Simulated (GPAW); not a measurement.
Runs of GPAW 26.7.0 on Os. Symmetry: P6_3/mmc, No. 194, hexagonal system. Conventional cell: a = 2.734 Å, b = 2.734 Å, c = 4.320 Å, α = 90.00°, β = 90.00°, γ = 120.00°. Around Os (site symmetry -6m2) lie 12 Os at 2.68 to 2.73 Å. 

```tsv
task	level	potentials or basis	U	cell	optimizer	fmax	max steps	eigensolver	gap on the mesh (eV)	pressure (GPa)	V0 of scaled cells (Å³/atom)	relaxed volume (Å³/atom)	B0 (GPa)
equation of state	BEEF-vdW	GPAW PAW data sets (gpaw-data 1.2.1), pw	-	as given	-	-	-	-	-	-	14.45	-	372
equation of state	PBE+U	GPAW PAW data sets (gpaw-data 1.2.1), pw	Os d U = 7 eV	as given	-	-	-	-	-	-	13.61	-	395
relaxation of cell and atoms	revPBE+D4	the program's PAW data sets (release 1.2.1) made for this functional, pw	-	relaxed	FIRE	0.02 eV/Å	100	-	none	-0.1	-	(a)	-
relaxation of cell and atoms	PBE+D4	GPAW PAW data sets (gpaw-data 1.2.1), pw	-	relaxed	BFGS	0.01 eV/Å	60	-	none	0.0	-	(b)	-
relaxation of cell and atoms	BLYP+D3	PAW data sets generated in the run's folder for this functional, pw	-	relaxed	LBFGS	0.01 eV/Å	40	davidson	none	0.0	-	14.07	-
```

Alike in all rows: no spin polarisation; k mesh 8 × 8 × 5; cutoff (eV) 600; smearing fermi-dirac 0.05 eV.

Task: Fill in the values left out.

Result: (a) 13.91; (b) 13.93.

Caveats: the real-space grid changes only in steps as the cell moves (some runs); pairwise dispersion overbinds metals, which lowers pressure and volume (some runs); the cell was scaled at fixed shape and fractional positions, which overstates the stiffness of a crystal with free parameters, most of all of layers and chains (some runs); the PAW data sets were made with another functional, which shifts forces and pressure a little (some runs); the U is typed as a test and isn't derived for this compound (some runs).

A k mesh can miss the band edges, and the runs leave out spin-orbit coupling on Os.

A gap of «none» marks a metal or a gap under the smearing width.

Wall-clock times with 2 atoms in the input: BLYP+D3 cell relaxation, 30 s; PBE+D4 cell relaxation, 40 s; revPBE+D4 cell relaxation, 83 s; BEEF-vdW equation of state, 1.7 min; PBE+U equation of state, 2.4 min. They ran on one thread of Arm Neoverse V1 or Arm Neoverse V2. Each time covers all that its run computed. The hosts were shared, so the times are rough.
